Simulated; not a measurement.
Relaxed (101) slab cut from NbN (space group P-6m2 (No. 187)); the slab's formula is NbN, its outer planes N (top) and Nb (bottom):

```xyz
12
Lattice="2.9350 0.0000 0.0000 -1.4675 3.8237 0.0000 0.0000 0.0000 24.8108" Properties=species:S:1:pos:R:3 pbc="T T T"
Nb    1.4675    0.6156    7.5503
N     1.4673    2.7740    7.8668
Nb    0.0000    2.3031    9.3974
N     1.4675    0.6608    9.6960
Nb   -0.0001    0.1777   11.3039
N    -0.0001    2.3691   11.6170
Nb    1.4675    1.8624   13.1984
N     0.0000    0.2429   13.5157
Nb    0.0000    3.5620   15.1098
N     1.4674    1.9206   15.4129
Nb    0.0003    1.3740   16.9751
N     0.0001    3.7507   17.2218
```

The calculation used DFT PBEsol, scalar-relativistic, plane waves, PAW. Cutoff 420 eV; k points 13×9×1 on the computed 12-atom cell (Γ-centred); Gaussian smearing, width 0.10 eV; no spin polarisation. The cell repeats along c with a dipole correction in the vacuum.

The potential is the smooth part; its values at the atoms depend on the PAW datasets.

(1) How does the plane-averaged electrostatic potential energy of an electron run along c, counted from the Fermi level?

Charge leaks into the vacuum, so work functions can be off.

Answers

(1) z (Å), V (eV) and a bar:
```
     2.76       3.52 ##############################
     3.03       3.52 ##############################
     3.31       3.52 ##############################
     3.58       3.52 ##############################
     3.86       3.51 ##############################
     4.14       3.50 ##############################
     4.41       3.48 ##############################
     4.69       3.44 ##############################
     4.96       3.38 ##############################
     5.24       3.27 ##############################
     5.51       3.07 #############################
     5.79       2.73 #############################
     6.06       2.12 ############################
     6.34       1.03 ###########################
     6.62      -1.12 ########################
     6.89      -5.52 ###################
     7.17     -11.47 ###########
     7.44     -17.53 ####
     7.72     -19.97 #
     7.99     -16.46 #####
     8.27      -9.55 ##############
     8.55      -5.71 ##################
     8.82      -8.48 ###############
     9.10     -14.09 ########
     9.37     -19.37 #
     9.65     -19.76 #
     9.92     -14.36 ########
    10.20      -7.34 ################
    10.48      -5.18 ###################
    10.75      -8.81 ###############
    11.03     -14.52 #######
    11.30     -19.51 #
    11.58     -19.50 #
    11.85     -13.91 ########
    12.13      -7.09 #################
    12.41      -5.49 ###################
    12.68      -9.44 ##############
    12.96     -15.22 #######
    13.23     -19.77 #
    13.51     -19.00 ##
    13.78     -12.94 #########
    14.06      -6.40 ##################
    14.34      -5.55 ###################
    14.61      -9.85 #############
    14.89     -15.87 ######
    15.16     -20.21
    15.44     -18.91 ##
    15.71     -12.51 ##########
    15.99      -6.32 ##################
    16.26      -6.46 #################
    16.54     -11.33 ###########
    16.82     -17.60 ####
    17.09     -20.41
    17.37     -16.67 #####
    17.64      -8.53 ###############
    17.92      -1.63 ########################
    18.19       1.17 ###########################
    18.47       2.36 #############################
    18.75       2.90 #############################
    19.02       3.16 ##############################
    19.30       3.28 ##############################
    19.57       3.34 ##############################
    19.85       3.37 ##############################
    20.12       3.39 ##############################
    20.40       3.39 ##############################
    20.68       3.40 ##############################
    20.95       3.40 ##############################
    21.23       3.40 ##############################
    21.50       3.40 ##############################
    21.78       3.40 ##############################
    22.05       3.40 ##############################
```

The vacuum level lies 3.40 eV (top face) and 3.52 eV (bottom face) above the Fermi level.

The reference crystal is a form of NbN, which isn't its usual structure.

Wall-clock times: PBEsol cell relaxation (2 atoms), 38 s; PBEsol relaxation (12 atoms), 13 min. They ran on one thread (processor not recorded). Each time covers all that its run computed. The program was a development build.
